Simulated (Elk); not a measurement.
ZnAg in Elk: tuning mixer

Input of the first run (mixer Broyden); the others differ in this setting and in those tied to it:

elk.in

```
tasks
  0

xctype
  20

rgkmax
  8.0

gmaxvr
  14.0

lmaxapw
  9

lmaxo
  8

nrmtscf
  1.5

nempty
  8

epspot
  1e-06

epsengy
  1e-05

maxscl
  80

stype
  3

swidth
  0.001837466

mixtype
  3

tforce
  .true.

sppath
  './'

avec
  5.96397564932 0.00000000000 0.00000000000
  0.00000000000 5.96397564932 0.00000000000
  0.00000000000 0.00000000000 5.96397564932

atoms
  2
  'Ag.in'
  1
  0.0000000000 0.0000000000 0.0000000000   0.000 0.000 0.000
  'Zn.in'
  1
  0.5000000000 0.5000000000 0.5000000000   0.000 0.000 0.000

ngridk
  8 8 8
```

File Ag.in:

```
 'Ag'                                       : spsymb
 'silver'                                   : spname
  -47.0000                                  : spzn
   196631.6998                              : spmass
  0.291730E-06    2.5700    45.2731    600    : rminsp, rmt, rmaxsp, nrmt
  15                                        : nstsp
   1   0   1   2.00000  T                   : nsp, lsp, ksp, occsp, spcore
   2   0   1   2.00000  T
   2   1   1   2.00000  T
   2   1   2   4.00000  T
   3   0   1   2.00000  T
   3   1   1   2.00000  T
   3   1   2   4.00000  T
   3   2   2   4.00000  T
   3   2   3   6.00000  T
   4   0   1   2.00000  F
   4   1   1   2.00000  F
   4   1   2   4.00000  F
   4   2   2   4.00000  F
   4   2   3   6.00000  F
   5   0   1   1.00000  F
   1                                        : apword
    0.1500   0  F                           : apwe0, apwdm, apwve
   0                                        : nlx
   6                                        : nlorb
   0   2                                    : lorbl, lorbord
    0.1500   0  F                           : lorbe0, lorbdm, lorbve
    0.1500   1  F
   1   2                                    : lorbl, lorbord
    0.1500   0  F                           : lorbe0, lorbdm, lorbve
    0.1500   1  F
   2   2                                    : lorbl, lorbord
    0.1500   0  F                           : lorbe0, lorbdm, lorbve
    0.1500   1  F
   0   2                                    : lorbl, lorbord
    0.1500   0  F                           : lorbe0, lorbdm, lorbve
   -3.4920   0  T
   1   2                                    : lorbl, lorbord
    0.1500   0  F                           : lorbe0, lorbdm, lorbve
   -2.0961   0  T
   2   2                                    : lorbl, lorbord
    0.1500   0  F                           : lorbe0, lorbdm, lorbve
   -0.2735   0  T
```

The input Zn.in:

```
 'Zn'                                       : spsymb
 'zinc'                                     : spname
  -30.0000                                  : spzn
   119233.3130                              : spmass
  0.365148E-06    2.3700    37.9880    500    : rminsp, rmt, rmaxsp, nrmt
  10                                        : nstsp
   1   0   1   2.00000  T                   : nsp, lsp, ksp, occsp, spcore
   2   0   1   2.00000  T
   2   1   1   2.00000  T
   2   1   2   4.00000  T
   3   0   1   2.00000  T
   3   1   1   2.00000  F
   3   1   2   4.00000  F
   3   2   2   4.00000  F
   3   2   3   6.00000  F
   4   0   1   2.00000  F
   1                                        : apword
    0.1500   0  F                           : apwe0, apwdm, apwve
   0                                        : nlx
   5                                        : nlorb
   0   2                                    : lorbl, lorbord
    0.1500   0  F                           : lorbe0, lorbdm, lorbve
    0.1500   1  F
   1   2                                    : lorbl, lorbord
    0.1500   0  F                           : lorbe0, lorbdm, lorbve
    0.1500   1  F
   2   2                                    : lorbl, lorbord
    0.1500   0  F                           : lorbe0, lorbdm, lorbve
    0.1500   1  F
   1   2                                    : lorbl, lorbord
    0.1500   0  F                           : lorbe0, lorbdm, lorbve
   -3.0221   0  T
   2   2                                    : lorbl, lorbord
    0.1500   0  F                           : lorbe0, lorbdm, lorbve
   -0.3778   0  T
```

Potentials or basis: APW+lo.

Command:

```console
$ OMP_NUM_THREADS=16 elk
```

Hardware: 16 threads of Arm Neoverse N1.

```csv
mixer,energy less the last converged row (meV/atom),SCF cycles,wall time (s),peak memory (GiB)
Broyden,-0.01,18,6.3,0.22
"Broyden, history 3",-0.01,18,6.3,0.22
"Broyden, history 10",-0.01,19,6.7,0.23
adaptive linear,-0.01,25,8.6,0.22
"adaptive linear, beta0 0.2",-0.02,22,7.6,0.22
linear 0.1,not converged,-,-,-
linear 0.3,-0.14,37,12,0.22
Broyden on the density,0.00,19,6.6,0.23
```

Fastest here: Broyden (6.3 s), level within noise with Broyden, history 3, Broyden, history 10, Broyden on the density; slowest of those that converged: linear 0.3 (12 s). These are single runs, one after another on one machine, so differences under about a fifth mean little.
